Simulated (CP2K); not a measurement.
Runs of CP2K 2026.2 on K2S. The structure is cubic, space group Fm-3m (No. 225). The conventional cell has a = 7.414 Å, b = 7.414 Å, c = 7.414 Å, α = 90.00°, β = 90.00°, γ = 90.00°. K (site symmetry -43m) is surrounded by 4 S at 3.21 Å. S (site symmetry m-3m) has 8 K at 3.21 Å as nearest neighbours. The cell is a database's computed one.

```tsv
task	level	potentials or basis	smearing	EPS_DEFAULT	NGRIDS	points a segment of the path (NPOINTS)	bands added on the path	CUTOFF of the grids	gap on the mesh (eV)	pressure (GPa)
band structure	PBEsol	POTENTIAL_UZH K GTH-PBE-q9, S GTH-PBE-q6; TZVP-MOLOPT-PBE-GTH basis	fermi-dirac 0.1 eV	1.0E-10	4	8	4	450 Ry	2.25	-0.4
band structure	LDA	GTH_POTENTIALS K GTH-PADE-q9, S GTH-PADE-q6; TZVP-MOLOPT-PBE-GTH basis	fermi-dirac 0.0259 eV	1.0E-10	4	6	2	450 Ry	(b)	-1.8
band structure	r2SCAN	POTENTIAL_UZH K GTH-SCAN-q9, S GTH-SCAN-q6; TZVP-MOLOPT-SCAN-GTH basis	fermi-dirac 0.0259 eV	1.0E-9	4	8	2	675 Ry	2.72	0.0
band structure	TB-mBJ	POTENTIAL_UZH K GTH-PBE-q9, S GTH-PBE-q6; TZVP-MOLOPT-PBE-GTH basis	fermi-dirac 0.0259 eV	1.0E-9	5	6	6	675 Ry	(a)	-
```

Alike in all rows: no spin polarisation; cell as given; k mesh 6 × 6 × 6.

**Question.** Estimate the missing entries.

**Answer.** (a) 3.11; (b) 2.09.

Caveats: the basis of atomic orbitals isn't converged, which shifts pressures, moduli and gaps; the potentials were made for another functional, which shifts forces and pressure (some runs); this is a model potential without an energy functional, so only levels have meaning (some runs).

Wall time of the runs with 3 atoms in the input: LDA band structure, 65 s; PBEsol band structure, 71 s; r2SCAN band structure, 1.7 min; TB-mBJ band structure, 1.8 min. They ran on one thread of Arm Neoverse V1. Launch command: `OMP_NUM_THREADS=1 cp2k.psmp -i k2s_bands.inp -o k2s_bands.out`. The times give a sense of scale, and aren't a controlled comparison. The hosts were shared, so the times are rough.
